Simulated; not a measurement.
## What moves the pressure of LuSe?

```
CELL_PARAMETERS angstrom
0.00000 2.78800 2.78800
2.78800 0.00000 2.78800
2.78800 2.78800 0.00000
ATOMIC_POSITIONS crystal
Lu 0.00000 0.00000 0.00000
Se 0.50000 0.50000 0.50000
```

Atoms are numbered in the order listed.

The conventional cell has a = 5.576 Å, b = 5.576 Å, c = 5.576 Å, α = 90.00°, β = 90.00°, γ = 90.00°. Lu (atom 1) is surrounded by 6 Se at 2.79 Å. Around Se (atom 2) lie 6 Lu at 2.79 Å.

The cell is COD entry 1538176, as deposited and not checked against the literature; nothing was relaxed.

All numbers below come from DFT, PBE, all-electron LAPW, scalar-relativistic.

Numerical set-up: a Γ-centred 9×9×9 k mesh, Fermi–Dirac smearing of 0.02 eV, basis error target 1 meV/atom, no spin polarisation.

Spin–orbit coupling is off unless a change turns it on.

In this reference run the pressure is 3.0 GPa (positive in compression). Each change below is made alone, on the same k mesh, with fractional coordinates held unless an atom is moved; x, y and z are the Cartesian axes.

(1) One change shifts the pressure by -4.2 GPa. Which?
A. spin-orbit coupling on
B. functional lda
C. functional r2scan
D. x and y strained by +2 %, z held
E. atom 2 (Se) moved by (0.0462, 0.0462, 0.0462) Å
F. functional pbesol

Results:

(1) F. The others give: functional lda, -7.1 GPa; spin-orbit coupling on, -0.2 GPa; x and y strained by +2 %, z held, -3.4 GPa; functional r2scan, -1.5 GPa; atom 2 (Se) moved by (0.0462, 0.0462, 0.0462) Å, +0.3 GPa.

Time and hardware: 7 timed runs behind this (inputs of 2 atoms) took 14 s to 1.9 min of wall time each (median 26 s), on one thread (processor not recorded). The program was a development build.
